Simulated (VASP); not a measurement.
## Results of a VASP single-point calculation on AgBr (strained measured structure)

POSCAR

```
Ag Br
 1.0000000000000000
     0.0000000000000000    2.9020191395000001    2.8822322298000000
     2.9020191395000001    0.0000000000000000    2.8822322298000000
     2.9020191395000001    2.9020191395000001    0.0000000000000000
 Ag  Br
   1   1
Cartesian
  0.0000000000000000  0.0000000000000000  0.0000000000000000
  2.9020191395000001  2.9020191395000001  2.8822322297999996
```

```json
{"gap between bands v and c": "1.22 eV", "least direct gap": "3.17 eV"}
```

Band v is the last that the valence electrons fill when counted band by band, and c is the next. Levels in eV from the top of v:

```
point    v−1      v     c    c+1
    Γ  -1.95  -1.95  1.22  10.39
    X  -2.31  -2.20  2.18   7.45
    K  -1.93  -1.19  3.47   7.26
    L  -0.04   0.00  4.29   7.05
    W  -2.23  -1.42  4.20   7.79
```

Which of these levels of theory gave these results?
A. r²SCAN
B. HSE06
C. PBE0
D. PBE with spin–orbit coupling
E. LDA
F. PBEsol
G. PBE

A.

The INCAR was:

```
IBRION = -1
LREAL = .FALSE.
ENCUT = 520
METAGGA = R2SCAN
NELM = 120
LASPH = .TRUE.
LWAVE = .FALSE.
ISMEAR = 0
ALGO = Normal
PREC = Accurate
NSW = 0
EDIFF = 1E-7
SIGMA = 0.01
ISIF = 2
NBANDS = 16
LCHARG = .FALSE.
```

The r2SCAN single point behind this (2 atoms in its input) took 2.3 min (wall time) on one MPI rank of Intel Xeon Platinum 8488C. Command: `mpirun -np 1 vasp_std`. The host was shared with other jobs.
